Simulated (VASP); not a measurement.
Set up this calculation in VASP 6.6.1, as the native input.

```
Task                   : band structure
Functional             : LAK
Potentials or basis    : VASP PAW PBE potentials, release 64 (Ba_sv, O)
Cutoff                 : 520 eV
k mesh                 : 10 × 10 × 10
Occupations            : fermi-dirac, width 0.05 eV
Spin                   : no spin polarisation
Further INCAR settings : ALGO = Normal; EDIFF = 1e-06; NBANDS = 18
```

The structure of BaO2 lies in POSCAR:

```
BaO2
1.0
   -1.9008000000      1.9008000000      3.3893000000
    1.9008000000     -1.9008000000      3.3893000000
    1.9008000000      1.9008000000     -3.3893000000
Ba O
1 2
Direct
    0.0000000000      0.0000000000      0.0000000000
    0.6093000000      0.6093000000      0.0000000000
    0.3907000000      0.3907000000      0.0000000000
```

One way to write it, as run:

INCAR

```
SYSTEM = BaO2
ALGO = Normal
EDIFF = 1E-6
ENCUT = 520
ISIF = 2
ISMEAR = -1
LASPH = .TRUE.
LCHARG = .FALSE.
LMIXTAU = .TRUE.
LREAL = .FALSE.
LWAVE = .FALSE.
METAGGA = LAK
NBANDS = 18
NELM = 100
PREC = Accurate
SIGMA = 0.05
```

KPOINTS

```
k-points
0
G
  10 10 10
  0 0 0
```

KPOINTS_OPT

```
path GXYSGZS1NPY1Z,XP
10
line-mode
reciprocal
 0.0000000000  0.0000000000  0.0000000000  G
 0.0000000000  0.0000000000  0.5000000000  X

 0.0000000000  0.0000000000  0.5000000000  X
-0.1572616499  0.1572616499  0.5000000000  Y

-0.1572616499  0.1572616499  0.5000000000  Y
-0.3286308249  0.3286308249  0.3286308249  S

-0.3286308249  0.3286308249  0.3286308249  S
 0.0000000000  0.0000000000  0.0000000000  G

 0.0000000000  0.0000000000  0.0000000000  G
 0.5000000000  0.5000000000 -0.5000000000  Z

 0.5000000000  0.5000000000 -0.5000000000  Z
 0.3286308249  0.6713691751 -0.3286308249  S1

 0.3286308249  0.6713691751 -0.3286308249  S1
 0.0000000000  0.5000000000  0.0000000000  N

 0.0000000000  0.5000000000  0.0000000000  N
 0.2500000000  0.2500000000  0.2500000000  P

 0.2500000000  0.2500000000  0.2500000000  P
 0.5000000000  0.5000000000 -0.1572616499  Y1

 0.5000000000  0.5000000000 -0.1572616499  Y1
 0.5000000000  0.5000000000 -0.5000000000  Z

 0.0000000000  0.0000000000  0.5000000000  X
 0.2500000000  0.2500000000  0.2500000000  P
```

Potentials or basis: VASP PAW PBE potentials, release 64 (Ba_sv, O).

The run is started by

```console
$ cat potpaw_PBE.64/Ba_sv/POTCAR potpaw_PBE.64/O/POTCAR > POTCAR
$ mpirun -np 1 vasp_std > vasp.out
```

Results of the run:

* Pressure: 6.3 GPa
* Largest force: 0.343 eV/Å
* Band gap on the k mesh: 2.69 eV, direct
* Band gap along the path: 2.69 eV, direct

Caveat: the PAW data sets were made with another functional, which shifts forces and pressure a little; spin-orbit coupling is left out, which moves the levels of the heavy elements.

Wall time 3.1 min on 1 thread of Intel(R) Xeon(R) 6975P-C (Granite Rapids), on a shared host, peak memory 0.28 GiB.
